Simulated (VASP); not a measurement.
# TiS2 (Fd-3m) in VASP: single point with LDA

Aim: the single point of TiS2 with LDA.

Program: VASP 6.6.1. These are calculated values, not measurements. Logs are shortened: lines on timing, memory, paths and dates and some standing lists are left out, and cuts for length are marked.

## (1) The cell of the first run

The structure is cubic, space group Fd-3m (No. 227). The conventional cell has a = 9.501 Å, b = 9.501 Å, c = 9.501 Å, α = 90.00°, β = 90.00°, γ = 90.00°. Ti (site symmetry -3m) is surrounded by 6 S at 2.39 Å. S (site symmetry 3m) has 3 Ti at 2.39 Å as nearest neighbours.

Measurements of this composition are mostly on another form, of space group No. 164.

## (2) Single point, LDA (relaxed again under DFT LDA, scalar-relativistic, plane waves, PAW)

INCAR reads:

```
SYSTEM = TiS2
ALGO = Fast
EDIFF = 1E-6
ENCUT = 520
GGA = CA
ISIF = 2
ISMEAR = 0
LASPH = .TRUE.
LCHARG = .TRUE.
LELF = .TRUE.
LREAL = .FALSE.
LVHAR = .TRUE.
LWAVE = .FALSE.
NBANDS = 60
NELM = 100
PREC = Accurate
SIGMA = 0.1
```

KPOINTS reads:

```
k-points
0
G
  6 6 6
  0 0 0
```

POSCAR reads:

```
TiS2
1.0
    0.0000000000      4.7507145939      4.7507145939
    4.7507145939      0.0000000000      4.7507145939
    4.7507145939      4.7507145939      0.0000000000
Ti S
4 8
Direct
    0.1250000000      0.1250000000      0.6250000000
    0.1250000000      0.6250000000      0.1250000000
    0.6250000000      0.1250000000      0.1250000000
    0.1250000000      0.1250000000      0.1250000000
    0.3760901528      0.3760901528      0.3760901528
    0.3782704584      0.8739098472      0.8739098472
    0.8739098472      0.8739098472      0.3782704584
    0.8739098472      0.3782704584      0.8739098472
    0.8739098472      0.8739098472      0.8739098472
    0.8717295416      0.3760901528      0.3760901528
    0.3760901528      0.8717295416      0.3760901528
    0.3760901528      0.3760901528      0.8717295416
```

Potentials or basis: VASP PAW LDA potentials, release 64 (Ti_sv, S).

Launch:

```
cat potpaw_LDA.64/Ti_sv/POTCAR potpaw_LDA.64/S/POTCAR > POTCAR
mpirun -np 1 vasp_std > vasp.out
```

OUTCAR:

```text
SYSTEM = TiS2
   EDIFF = 1E-6
   ENCUT = 520
   GGA = CA
   ISIF = 2
   ISMEAR = 0
   LASPH = .TRUE.
   LREAL = .FALSE.
   NELM = 100
   PREC = Accurate

 ion  position               nearest neighbor table
   1  0.125  0.125  0.625-   6 2.39   8 2.39  10 2.39  11 2.39   5 2.39   9 2.39
   2  0.125  0.625  0.125-   6 2.39   7 2.39  10 2.39  12 2.39   5 2.39   9 2.39
   3  0.625  0.125  0.125-   7 2.39   8 2.39  11 2.39  12 2.39   5 2.39   9 2.39
   4  0.125  0.125  0.125-   6 2.39   8 2.39  10 2.39  11 2.39   7 2.39  12 2.39
   5  0.376  0.376  0.376-   1 2.39   2 2.39   3 2.39
   6  0.378  0.874  0.874-   1 2.39   2 2.39   4 2.39
   7  0.874  0.874  0.378-   2 2.39   3 2.39   4 2.39
   8  0.874  0.378  0.874-   1 2.39   3 2.39   4 2.39
   9  0.874  0.874  0.874-   1 2.39   2 2.39   3 2.39
  10  0.872  0.376  0.376-   1 2.39   2 2.39   4 2.39
  11  0.376  0.872  0.376-   1 2.39   3 2.39   4 2.39
  12  0.376  0.376  0.872-   2 2.39   3 2.39   4 2.39

  LATTYP: Found a face centered cubic cell.
 ALAT       =     9.5014291878

  Lattice vectors:

 A1 = (   0.0000000000,   4.7507145939,   4.7507145939)
 A2 = (   4.7507145939,   0.0000000000,   4.7507145939)
 A3 = (   4.7507145939,   4.7507145939,   0.0000000000)

Analysis of symmetry for initial positions (statically):
=====================================================================
 Subroutine PRICEL returns:
 Original cell was already a primitive cell.

 Routine SETGRP: Setting up the symmetry group for a
 face centered cubic supercell.

 Subroutine GETGRP returns: Found 48 space group operations
 (whereof 24 operations were pure point group operations)
 out of a pool of 48 trial point group operations.

The static configuration has the point symmetry T_d .
 The point group associated with its full space group is O_h .

Analysis of symmetry for dynamics (positions and initial velocities):
=====================================================================
 Subroutine PRICEL returns:
 Original cell was already a primitive cell.

 Routine SETGRP: Setting up the symmetry group for a
 face centered cubic supercell.

 Subroutine GETGRP returns: Found 48 space group operations
 (whereof 24 operations were pure point group operations)
 out of a pool of 48 trial point group operations.

The dynamic configuration has the point symmetry T_d .
 The point group associated with its full space group is O_h .

 Subroutine INISYM returns: Found 48 space group operations
 (whereof 24 operations are pure point group operations),
 and found     1 'primitive' translations

[... 121 lines left out ...]
   EFERMI_NEDOS =   21; number of points for ismear=-14 and -15
   IALGO  =     68    algorithm
   IMIX   =      4    mixing-type and parameters
     AMIX     =   0.40;   BMIX     =  1.00
     AMIX_MAG =   1.60;   BMIX_MAG =  1.00
  volume/ion in A,a.u.               =      17.87       120.59
  Fermi-wavevector in a.u.,A,eV,Ry     =   1.252361  2.366620 21.339497  1.568409
  Thomas-Fermi vector in A             =   2.386265
   LORBIT       =      0    0 simple, 1 ext, 2 COOP (PROOUT), +10 PAW based schemes
   GGA     = CA    functional components
   LHFCALC =     F    Hartree Fock is set to
   AEXX    =    0.0000 exact exchange contribution
   IVDW    =     0    specifies the selected vdW correction
   LEPSILON=     F    determine dielectric tensor
   LRPA    =     F    only Hartree local field effects (RPA)
 non-spin polarized calculation
 RMM-DIIS sequential band-by-band and
 Gauss-broadening in eV      SIGMA  =   0.10
  energy-cutoff  :      520.00
  volume of cell :      214.44
 maximum number of plane-waves:      5817
 NGX is ok and might be reduce to    50
   NGX = 25   NGY = 25   NGZ = 25

 number of electron      95.9999992 magnetization

 Free energy of the ion-electron system (eV)
  ---------------------------------------------------
  ext. energy  EPLUGINS =         0.00000000
  ---------------------------------------------------
  free energy    TOTEN  =       -87.82151066 eV

  energy without entropy =      -87.81793178  energy(sigma->0) =      -87.81972122

 E-fermi :   5.8843     XC(G=0): -10.7640

 val. band max:        5.8672658095   @ k =   0.0000   0.0000   0.0000
 cond. band min:       5.9668136253   @ k =   0.3333   0.3333   0.0000
 fundamental gap:      0.0995478158
 Fermi energy:         5.8842955932

 k-point     1 :       0.0000    0.0000    0.0000
  band No.  band energies     occupation
      1     -50.7190      2.00000
      2     -50.7026      2.00000
      3     -50.7026      2.00000
      4     -50.7026      2.00000
      5     -27.5246      2.00000
      6     -27.4177      2.00000
[... 997 lines left out ...]
     59       8.2066      0.00000
     60       8.7500      0.00000

------------------------ aborting loop because EDIFF is reached ----------------------------------------

  FORCE on cell =-STRESS in cart. coord.  units (eV):
  Direction    XX          YY          ZZ          XY          YZ          ZX
  --------------------------------------------------------------------------------------
  -------------------------------------------------------------------------------------
  Total        0.0534793      0.0534793      0.0534793     -0.0000000      0.0000000     -0.0000000
  in kB        0.3995671      0.3995671      0.3995671     -0.0000000      0.0000000     -0.0000000
  external PRESSURE =       0.3995671 kB  Pullay stress =       0.0000000 kB

 VOLUME and BASIS-vectors are now :
 -----------------------------------------------------------------------------
  energy-cutoff  :      520.00
  volume of cell :      214.44
      direct lattice vectors                 reciprocal lattice vectors
     0.000000000  4.750714594  4.750714594    -0.105247324  0.105247324  0.105247324
     4.750714594  0.000000000  4.750714594     0.105247324 -0.105247324  0.105247324
     4.750714594  4.750714594  0.000000000     0.105247324  0.105247324 -0.105247324

 POSITION                                       TOTAL-FORCE (eV/Angst)
 -----------------------------------------------------------------------------------
      3.56304      3.56304      1.18768         0.000000      0.000000      0.000000
      3.56304      1.18768      3.56304         0.000000      0.000000      0.000000
      1.18768      3.56304      3.56304         0.000000      0.000000      0.000000
      1.18768      1.18768      1.18768         0.000000      0.000000      0.000000
      3.57339      3.57339      3.57339         0.008722      0.008722      0.008722
      8.30339      5.94875      5.94875        -0.008722      0.008722      0.008722
      5.94875      5.94875      8.30339         0.008722      0.008722     -0.008722
      5.94875      8.30339      5.94875         0.008722     -0.008722      0.008722
      8.30339      8.30339      8.30339        -0.008722     -0.008722     -0.008722
      3.57339      5.92804      5.92804         0.008722     -0.008722     -0.008722
      5.92804      3.57339      5.92804        -0.008722      0.008722     -0.008722
      5.92804      5.92804      3.57339        -0.008722     -0.008722      0.008722
 -----------------------------------------------------------------------------------
    total drift:                                0.000000      0.000000      0.000000

  FREE ENERGIE OF THE ION-ELECTRON SYSTEM (eV)
  ---------------------------------------------------
  free  energy   TOTEN  =       -87.8215106607 eV

  energy  without entropy=      -87.8179317790  energy(sigma->0) =      -87.81972122
```

It took 14 min on 1 thread of Intel Xeon Platinum 8375C at 2.90GHz (Ice Lake), shared host; peak memory 0.34 GiB.

Results:

```
Free energy            : -87.8215 eV
Pressure               : 0.0 GPa
Largest force          : 0.015 eV/Å
Band gap on the k mesh : 0.10 eV, indirect (least direct gap 0.19 eV)
```

Forces on the atoms (eV/Å):
```
Ti   0.000  0.000  0.000
Ti   0.000  0.000  0.000
Ti   0.000  0.000  0.000
Ti   0.000  0.000  0.000
S    0.009  0.009  0.009
S   -0.009  0.009  0.009
S    0.009  0.009 -0.009
S    0.009 -0.009  0.009
S   -0.009 -0.009 -0.009
S    0.009 -0.009 -0.009
S   -0.009  0.009 -0.009
S   -0.009 -0.009  0.009
```

Levels at points of the mesh, in eV from the valence-band top:
```
           k point  band 46  band 47  band 48  band 49  band 50  band 51
(0.00, 0.00, 0.00)    -0.41    -0.41     0.00     0.38     0.38     0.38
(0.50, 0.00, 0.00)    -0.94    -0.34    -0.34     0.51     0.51     1.02
(0.50, 0.50, 0.00)    -1.17    -0.86    -0.86     0.34     0.34     1.30
```

A k mesh can miss the band edges.
